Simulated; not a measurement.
## GaSb: symmetry broken, then relaxed

Method: DFT PBEsol, scalar-relativistic, plane waves, PAW. Settings: plane waves to 420 eV, k-mesh 10×10×10 (Γ-centred), Gaussian smearing 0.15 eV. No spin polarisation. Energies are free energies at this smearing, counted from the undisturbed cell; pressure is positive in compression.

Reference structure (relaxed at this level):

```yaml
crystal:
  lattice:
    - [0.00000, 3.05561, 3.05561]
    - [3.05561, 0.00000, 3.05561]
    - [3.05561, 3.05561, 0.00000]
  atoms:
    - { symbol: Ga, position: [0.00000, 0.00000, 0.00000] }
    - { symbol: Sb, position: [0.75000, 0.75000, 0.75000] }
```

The atoms are displaced (Å, in the unstrained cell):

```tsv
atom	ux	uy	uz
Ga1	-0.036	-0.023	0.062
Sb2	0.036	0.023	-0.062
```

Cell and atoms are then relaxed.

Q: Does the relaxation return to the undisturbed structure?

A: Yes (up to a choice of domain or origin): same space group and volume, and an energy 0.0 meV/atom from it. The disturbance itself cost 39.8 meV/atom. The final space group reads F-43m (tolerance 0.05 Å) and the volume changes by -0.01 %.

Final structure:

```
CELL_PARAMETERS angstrom
0.00019 3.05455 3.05719
3.05527 0.00012 3.05726
3.05506 3.05441 0.00034
ATOMIC_POSITIONS crystal
Ga 0.00000 0.00000 0.99999
Sb 0.75000 0.75000 0.75001
```

The relaxation, step by step (energy from the first step; small jumps at an unchanged geometry come where the plane waves are selected anew for the new cell):

```csv
step,ΔE (meV/atom),largest force component (eV/Å),pressure (GPa)
1,0.0,0.888,0.45
2,1.6,0.859,1.49
3,-39.4,0.049,0.37
4,-39.8,0.000,0.01
5,-39.8,0.000,0.01
```

Frames along the relaxation (Å, eV/Å):

```xyz
2
Lattice="0.000 3.056 3.056 3.056 0.000 3.056 3.056 3.056 0.000" Properties=species:S:1:pos:R:3:forces:R:3 pbc="T T T" step=1
Ga   -0.036   -0.023    0.062    0.456    0.175   -0.888
Sb    4.620    4.606    4.522   -0.456   -0.175    0.888
2
Lattice="0.031 3.040 3.028 3.051 0.016 3.042 3.054 3.057 0.013" Properties=species:S:1:pos:R:3:forces:R:3 pbc="T T T" step=2
Ga    0.034    0.026   -0.052   -0.680   -0.639    0.859
Sb    4.568    4.559    4.614    0.680    0.639   -0.859
2
Lattice="0.003 3.047 3.055 3.050 0.002 3.056 3.048 3.046 0.004" Properties=species:S:1:pos:R:3:forces:R:3 pbc="T T T" step=3
Ga   -0.002   -0.001    0.003    0.026    0.003   -0.049
Sb    4.578    4.572    4.583   -0.026   -0.003    0.049
2
Lattice="0.000 3.055 3.057 3.055 0.000 3.057 3.055 3.054 0.000" Properties=species:S:1:pos:R:3:forces:R:3 pbc="T T T" step=4
Ga    0.000    0.000    0.000    0.000    0.000    0.000
Sb    4.583    4.582    4.586    0.000    0.000    0.000
2
Lattice="0.000 3.055 3.057 3.055 0.000 3.057 3.055 3.054 0.000" Properties=species:S:1:pos:R:3:forces:R:3 pbc="T T T" step=5
Ga    0.000    0.000    0.000    0.000    0.000    0.000
Sb    4.583    4.582    4.586    0.000    0.000    0.000
```

Wall times with 2 atoms in the input, where recorded: PBEsol single point (2 runs), 3.9 to 23 s each on 1 to 2 threads; PBEsol cell relaxation, 2.2 min on 2 threads. They ran on AMD EPYC 7R43 (Zen 3) or Arm Neoverse V2. Launch command of the longest: `dft run input.yaml --threads 2 --pin off --max-ram 5120MiB --backend cpu --events-out ev --progress --plain --runs-dir out`. This isn't a like-for-like benchmark. The hosts were shared, so the times are rough. The program was a development build.
